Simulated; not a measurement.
Runs of the program on LaS. Symmetry: Fm-3m, No. 225, cubic system. Conventional cell: a = 5.854 Å, b = 5.854 Å, c = 5.854 Å, α = 90.00°, β = 90.00°, γ = 90.00°. La (site symmetry m-3m) is surrounded by 6 S at 2.93 Å. S (site symmetry m-3m) has 6 La at 2.93 Å as nearest neighbours.

| level | potentials or basis | spin | k mesh | smearing | pressure (GPa) | relaxed volume (Å³/atom) |
| --- | --- | --- | --- | --- | --- | --- |
| LDA | all-electron LAPW, relativistic spinors | SOC, no magnetisation | 6 × 6 × 6 | fermi-dirac 0.02 eV | 0.0 | 23.97 |
| LDA | all-electron LAPW, scalar-relativistic | off | 8 × 8 × 8 | fermi-dirac 0.05 eV | 0.0 | 24.00 |
| PBEsol+D3(BJ) | all-electron LAPW, scalar-relativistic | off | 8 × 8 × 8 | fermi-dirac 0.05 eV | 0.0 | 23.67 |
| PBEsol+D4 | all-electron LAPW, scalar-relativistic | off | 8 × 8 × 8 | fermi-dirac 0.05 eV | 0.0 | (a) |
| BLYP+D4 | all-electron LAPW, scalar-relativistic | off | 8 × 8 × 8 | fermi-dirac 0.05 eV | 0.0 | (b) |

Alike in all rows: task relaxation of cell and atoms; cell relaxed; basis error allowed 0.001 eV/atom.

Question: Estimate the missing entries.

Answer: (a) 24.07; (b) 25.40.

Caveats: the k mesh is thin for a metal, which can move the energy by tens of meV per atom (some runs).

Runs at the PBE level aren't shown here.

Wall time of the runs with 2 atoms in the input: PBEsol+D3(BJ) cell relaxation, 6.8 s; BLYP+D4 cell relaxation, 9.4 s; LDA cell relaxation, 11 s; PBEsol+D4 cell relaxation, 11 s; LDA cell relaxation with spin-orbit coupling, 25 s. They ran on 2 threads of Arm Neoverse V2 or Intel Xeon 6975P-C (Granite Rapids). This isn't a like-for-like benchmark. The hosts were shared, so the times are rough. The program was a development build.
